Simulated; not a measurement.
**Hf$_{3}$Si$_{2}$ (P4/mbm), clamped-ion strain scan**

Computed with DFT PBEsol, scalar-relativistic, plane waves, PAW. Settings: plane waves to 420 eV, k-mesh 6×6×12 (Γ-centred), Gaussian smearing 0.15 eV. Spin–orbit coupling is left out, which can shift energies with elements as heavy as these. No spin polarisation. Energies are free energies at this smearing, counted from the undisturbed cell; pressure is positive in compression.

Zero of the scan (relaxed at this level; with this scan's settings it stands at 0.1 GPa; it needn't be the usual structure):

```
Hf Si
1.0
     6.97646    0.00000    0.00000
     0.00000    6.97646    0.00000
     0.00000    0.00000    3.60703
Hf Si
6 4
Cartesian
  4.7012 5.7635 1.8035
  5.7635 2.2753 1.8035
  2.2753 1.2130 1.8035
  1.2130 4.7012 1.8035
  3.4882 3.4882 0.0000
  0.0000 0.0000 0.0000
  4.3520 0.8638 0.0000
  6.1127 4.3520 0.0000
  0.8638 2.6245 0.0000
  2.6245 6.1127 0.0000
```

The cell is strained by ε times the Voigt pattern (1, 1, 0, 0, 0, 0) (xx, yy, zz, yz, xz, xy; engineering shear) with fractional coordinates fixed. The cell is metallic on the mesh throughout.

```csv
ε,ΔE (meV/atom),"stress summed along the pattern (GPa, tension positive)",pressure (GPa)
-0.0400,73.2,-36.54,15.6
-0.0200,?,?,7.1
0.0000,0.0,-0.05,0.1
0.0300,34.2,19.44,-8.2
```

Give the withheld values.

ΔE (meV/atom) at ε = -0.0200: 17.4; stress summed along the pattern (GPa, tension positive) at ε = -0.0200: -16.60.

Cost: 4 runs of about 6.9 core-minutes in all, on Arm Neoverse V2 (shared hosts).